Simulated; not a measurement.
SrZrO3: strain energy, fitted

SrZrO3, Pm-3m, a = 4.147 Å. The structure is a Materials Project entry; whether it is the stable form wasn't checked. The program: r2SCAN, PAW, 500 eV, Γ-centred 6×6×6 mesh on 5 atoms, Gaussian smearing 0.02 eV; no spin polarisation. Series: biaxial strain in the a-b plane, c and atoms relaxed; x is the strain in per cent. y is the free energy over the unstrained cell, V0 = 14.267 Å³/atom.

| x (%) | y (meV/atom) |
| --- | --- |
| -4.5 | 80.73 |
| -3.0 | 34.07 |
| -1.5 | 8.11 |
| 0.0 | 0.00 |
| 1.5 | 7.34 |
| 3.0 | 27.98 |
| 4.5 | ? |

Task: Fit y = c2 x² + c3 x³ to the other rows, turn c2 into a modulus, and predict the missing energy.

Result: Least squares on the rows shown. y = 3.4551 x² − 0.11733 x³. In eV per unit strain² c2 is 34.55; M is the biaxial modulus (E = M V0 ε²): 34.55 × 160.2 / (14.267) = 388 GPa. At x = 4.5 the fit asked for gives 59.27 meV/atom. The run gave 60.13 meV/atom, so the fit is 0.86 meV/atom too low, 1.1 % of the span of the series, against an rms of 0.10 meV/atom on the fitted rows. The row lies outside the fitted range. With a term in x⁴ added, a fit to the same known rows predicts 60.16 meV/atom, so most of the miss is curvature that the known rows already hold.

Symmetry holds off the tilts and polar distortions that many cubic perovskites undergo.

Cost: 14 of the runs behind this (inputs of 5 atoms) took 3.3 to 28 s of wall time each (median 19 s), on one thread of Intel Xeon 6975P-C (Granite Rapids). Among them: r2SCAN single point, 3.3 s; r2SCAN cell relaxation (6 runs), 20 to 28 s each. Each time covers all that its run computed. The hosts were shared, so the times are rough. The program was a development build.
